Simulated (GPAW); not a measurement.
TiNi:

```xyz
2
Lattice="2.9881 0.0000 0.0000 0.0000 2.9881 0.0000 0.0000 0.0000 2.9881" Properties=species:S:1:pos:R:3 pbc="T T T"
Ni    0.0000    0.0000    0.0000
Ti    1.4940    1.4940    1.4940
```

The cell comes from a database or a generator and needn't be the stable form of this composition.

Base run:

- Program: GPAW 26.7.0
- Functional: PBE
- Potentials or basis: GPAW PAW data sets (gpaw-data 1.2.1)
- Cutoff: 600 eV
- Basis: pw
- k mesh: 9 × 9 × 9
- Occupations: fermi-dirac, width 0.05 eV
- Spin: collinear spin, ferromagnetic start
- Starting moments: [1.0, 1.0] μB

Its results: pressure 4.0 GPa; net moment 0.00 μB per cell.

The run is repeated on the same cell with these changes: occupations from fermi-dirac, width 0.05 eV to gaussian, width 0.011 eV. What comes out?

Pressure 4.1 GPa; net moment 0.35 μB per cell; site moments Ni +0.15; Ti +0.13 μB.

Caveats: the stock nickel data set gives pressures a few GPa off other programs.

Wall time of the runs with 2 atoms in the input: PBE single point, 56 s; PBE band structure, 1.8 min. They ran on one thread of Arm Neoverse V1. The times give a sense of scale, and aren't a controlled comparison. The hosts were shared with other jobs, which can slow a run.
